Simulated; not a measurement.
**A short bond in ZrB**

```
CELL_PARAMETERS angstrom
0.00000 2.32500 2.32500
2.32500 0.00000 2.32500
2.32500 2.32500 0.00000
ATOMIC_POSITIONS crystal
Zr 0.00000 0.00000 0.00000
B 0.50000 0.50000 0.50000
```

The cell is entry 9008776 of the Crystallography Open Database, unrelaxed.

Its shortest bond, of 2.325 Å between atom 1 (Zr) and the nearest image of atom 2 (B), is scaled by moving both atoms along it, with the cell held. The force apart is half the difference of the two atoms' forces along the bond; it holds the pull and push of their other neighbours too.

Computed with an electronic-structure code; functional PBE, scalar-relativistic. Settings: a Γ-centred 11×11×11 k mesh, Fermi–Dirac smearing of 0.05 eV, no spin polarisation. Methods: LAPW: all electrons, basis error target 1 meV/atom; PAW: frozen-core files, cutoff 420 eV; crystal datasets: all electrons, by PAW datasets that the program makes for each cell; PAW (cutoff 800 eV): frozen-core files, cutoff 800 eV.

Energies are extrapolated to zero smearing and count from the unscaled cell; pressure is positive in compression; gaps take the mesh and a band path. No temperature or zero-point motion is included.

```
bond (Å)  force apart (eV/Å)  P LAPW (GPa)  ΔE LAPW (eV/atom)  P PAW − LAPW (GPa)  ΔE PAW − LAPW (meV/atom)  force PAW − LAPW (eV/Å)
   2.325                0.00          34.9              0.000               -0.05                       0.0                    0.000
   2.046                3.63          39.4              0.226               -0.03                      -0.1                    0.002
   1.767               10.33          53.4                  ?                0.09                       1.8                    0.037
   1.349               41.06         117.8                  ?                0.34                      12.7                    0.128
```

Question: What belongs in the row "1.349", column "ΔE LAPW (eV/atom)"?

Answer: 5.788.

Question: Give the missing entry: row "1.767", column "ΔE LAPW (eV/atom)".

Answer: 1.137.

Question: At the last bond length, how far do crystal datasets and PAW (cutoff 800 eV) lie from LAPW in pressure and in the largest force component?

Answer: crystal datasets: 0.00 GPa, 0.002 eV/Å; PAW (cutoff 800 eV): +0.29 GPa, 0.112 eV/Å, on a LAPW pressure of 117.8 GPa.

Question: How do the Löwdin populations by LAPW change from the unscaled cell to the last row, on the two atoms of the bond?

Answer: Zr1 4s 1.90 → 1.73, Zr1 4p 5.95 → 5.76, Zr1 4d 3.13 → 3.64, B2 2s 1.11 → 0.92 electrons an atom. These are projections on the shells that the free atoms fill; 0.02 e a cell lies outside them at the start and 0.07 e at the end.

Cost: 10 timed runs behind this (inputs of 2 atoms) took 1.7 s to 2.7 min of wall time each (median 10 s), on one thread of Arm Neoverse V1. Launch command: `dft run input.yaml --threads 1 --pin off --max-ram 2048MiB --backend cpu --events-out ev --progress --plain --runs-dir out`. The hosts were shared, and the program was a development build.
